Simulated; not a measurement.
Bulk crystal (InGaAs2) after relaxation:

```
In Ga As
1.0
     4.20908    0.00000    0.00000
     0.00000    4.20908    0.00000
     0.00000    0.00000    5.99974
In Ga As
1 1 2
Direct
  0.00000 0.00000 0.50000
  0.50000 0.50000 0.00000
  0.50000 0.00000 0.76927
  0.00000 0.50000 0.23073
```

Miller indices refer to the conventional cell of P-4m2 (No. 115), a = 4.209 Å, b = 4.209 Å, c = 6.000 Å, α = 90.00°, β = 90.00°, γ = 90.00°.

The (001) slab of 8 planes, 10.4 Å thick with 15 Å of vacuum as cut; outer planes As (top) and In (bottom).

Computed with DFT PBE, scalar-relativistic, plane waves, PAW. Plane waves to 420 eV, a k mesh through Γ of 8×8×1 on the computed 8-atom cell and Gaussian smearing (0.10 eV); no spin polarisation. A dipole correction removes the field between periodic images along c.

With the atoms at the bulk's places:

For the slab as cut, the surface energy (mean of both faces) is 1.31 J/m². The work function is 5.67 eV (top), 4.46 eV (bottom) and the dipole of the slab along +c, per cell is -0.12 e·Å.

(1) What changes when all atoms relax within this surface cell and its symmetry?

Results:

(1) The energy falls by 0.019 J/m² a face, and the largest move is 0.13 Å.

* Surface energy (mean of both faces): 1.29 J/m²
* Work function: 5.65 eV (top), 4.47 eV (bottom)
* Dipole of the slab along +c, per cell: -0.12 e·Å

```csv
plane (bottom to top),atoms,"spacing to next, bulk (Å)",relaxed (Å),change (%)
1,In,1.616,1.755,+8.6
2,As,1.384,1.384,0.0
3,Ga,1.384,1.384,0.0
4,As,1.616,1.633,+1.1
5,In,1.616,1.597,-1.1
6,As,1.384,1.428,+3.2
7,Ga,1.384,1.348,-2.6
8,As,,,
```

Wall-clock times, where recorded: PBE single point (2 runs, 4 to 8 atoms), 20 s to 2.1 min each on one thread of Arm Neoverse V2; PBE cell relaxation (4 atoms), 80 s on one thread of Intel Xeon 6975P-C (Granite Rapids); PBE relaxation (8 atoms), 6.8 min on one thread of Arm Neoverse V2. Each time covers all that its run computed. The hosts were shared, so the times are rough. The program was a development build.
